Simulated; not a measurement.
# ZrO2: the cost of one run

Computed with an electronic-structure code (DFT PBEsol, scalar-relativistic, plane waves, PAW, unless a step's input says otherwise).

The COD entry's cell or inner coordinates are ideal or old and differ from later refinements, so a difference from it is no clean test against experiment.

## (1) The system as given

Symmetry: Fm-3m, No. 225, cubic system. The conventional cell has a = 5.070 Å, b = 5.070 Å, c = 5.070 Å, α = 90.00°, β = 90.00°, γ = 90.00°. Zr (site symmetry m-3m) has 8 O at 2.20 Å as nearest neighbours. Around O (site symmetry -43m) lie 4 Zr at 2.20 Å.

Coordinates:

```cif
data_structure
_symmetry_space_group_name_H-M 'P 1'
_symmetry_Int_Tables_number 1
_cell_length_a 3.5850
_cell_length_b 3.5850
_cell_length_c 3.5850
_cell_angle_alpha 60.000
_cell_angle_beta 60.000
_cell_angle_gamma 60.000
_cell_volume 32.58
loop_
_atom_site_label
_atom_site_type_symbol
_atom_site_fract_x
_atom_site_fract_y
_atom_site_fract_z
_atom_site_occupancy
Zr1 Zr 0.00000 0.00000 0.00000 1
O1 O 0.25000 0.25000 0.25000 1
O2 O 0.75000 0.75000 0.75000 1
```

Source of the structure: the Crystallography Open Database.

## (5) The grid

The energy is mapped over two homogeneous strains (x along [1 0 0], y along [0 1 0], z along [0 0 1] of the conventional cell).

The axes are (1) strain +e along x and -e along y: 7 values from −11.0 %; (2) strain +e along z and -e/2 along x and y: 7 values from −4.00 %.

Nothing else is relaxed (symmetry fixes all fractional coordinates). Energies count from the relaxed crystal. Points are written as (first, second).

(The set-up runs are not shown.)

## (6) The run at (−7.3 %, −1.33 %)

Contents of input.yaml:

```yaml
crystal:
  lattice:
    - [0.0, 2.7344830401, 2.4983697539]
    - [2.3632851016, 0.0, 2.4983697539]
    - [2.3632851016, 2.7344830401, 0.0]
  atoms:
    - { symbol: Zr, position: [0.0, 0.0, 0.0] }
    - { symbol: O, position: [0.25, 0.25, 0.25] }
    - { symbol: O, position: [0.75, 0.75, 0.75] }
basis:
  ecutwfc: 520.0
kpoints:
  mp_grid: { grid: [8, 8, 8] }
hamiltonian:
  xc: pbesol
  pseudopotentials: { kind: paw }
scf:
  occupations: { method: gaussian, width: 0.05 }
output:
  forces: true
  stress: true
  eigenvalues: true
```

Launch:

```
> dft run input.yaml --threads 1 --pin off --max-ram 2048MiB --backend cpu --events-out ev --progress --plain --runs-dir out
```

What time and memory should one allow on 1 thread of Arm Neoverse N1, shared host?

About 7.1 s, with a peak of 0.34 GiB.
